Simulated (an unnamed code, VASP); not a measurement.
# One calculation of FeO (Wuestite), two programs

File INCAR:

```
  PREC = Accurate
  ENCUT = 520
  EDIFF = 1E-7
  ISMEAR = 0
  SIGMA = 0.05
  LREAL = False
  LASPH = True
  NELM = 100
  ALGO = Normal
  ISIF = 2
  LWAVE = False
  LCHARG = False
  GGA = PE
  NBANDS = 14
```

The input KPOINTS:

```
regular mesh
0
Gamma
  14 14 14
```

POSCAR

```
FeO
1.0
    0.0000000000      2.0314690713      2.0314690713
    2.0314690713      0.0000000000      2.0314690713
    2.0314690713      2.0314690713      0.0000000000
Fe O
1 1
Direct
    0.0000000000      0.0000000000      0.0000000000
    0.5000000000      0.5000000000      0.5000000000
```

Input for the unnamed code:

```yaml
crystal:
  lattice:
    - [0.0, 2.0314690713, 2.0314690713]
    - [2.0314690713, 0.0, 2.0314690713]
    - [2.0314690713, 2.0314690713, 0.0]
  atoms:
    - { symbol: Fe, position: [0.0, 0.0, 0.0] }
    - { symbol: O, position: [0.5, 0.5, 0.5] }
basis:
  ecutwfc: 420
  ecutrho_ratio: 4
kpoints:
  mp_grid: { grid: [14, 14, 14] }
hamiltonian:
  xc: pbe
scf:
  occupations: { method: gaussian, width: 0.05 }
output:
  forces: true
  stress: true
  eigenvalues: true
```

Alike in both runs: task single point; functional PBE; k mesh 14 × 14 × 14; occupations gaussian, width 0.05 eV; no spin polarisation.

|  | VASP | unnamed code |
| --- | --- | --- |
| version | VASP 6.6.1 | unnamed code |
| potentials or method | VASP PAW PBE potentials, release 64 (Fe, O) | scalar-relativistic, plane waves, PAW |
| plane-wave cutoff (eV) | 520 | 420 |
| valence electrons in the cell | 14 | 22 |

```csv
,VASP,unnamed code,unnamed code less VASP
gap on the k mesh at the Fermi level (eV),none,none,-
pressure (GPa),6.5,5.1,-1.43
```

A gap of «none» marks a metal or a gap that the smearing closes. The two sets of potentials don't hold the same shells in valence.

Caveats: the run has no spin polarisation; semilocal functionals often make such compounds metallic where correlation or magnetic order opens a gap, which also shifts bond lengths. Spin polarisation is off, so any magnetic state and its effect on volume and gap are missing.

Cost of the runs:

- unnamed code: 3.1 s of wall time on 1 thread of an AMD EPYC (Zen 3), started by `dft run input.yaml --threads 1 --pin off --max-ram 2560MiB --backend cpu --events-out ev --progress --plain --runs-dir out`.

Each time is that of a single run on a host shared with other jobs, which can slow it. A time includes anything else that the run computed. The unnamed code was a development build. These times show the scale of the cost.
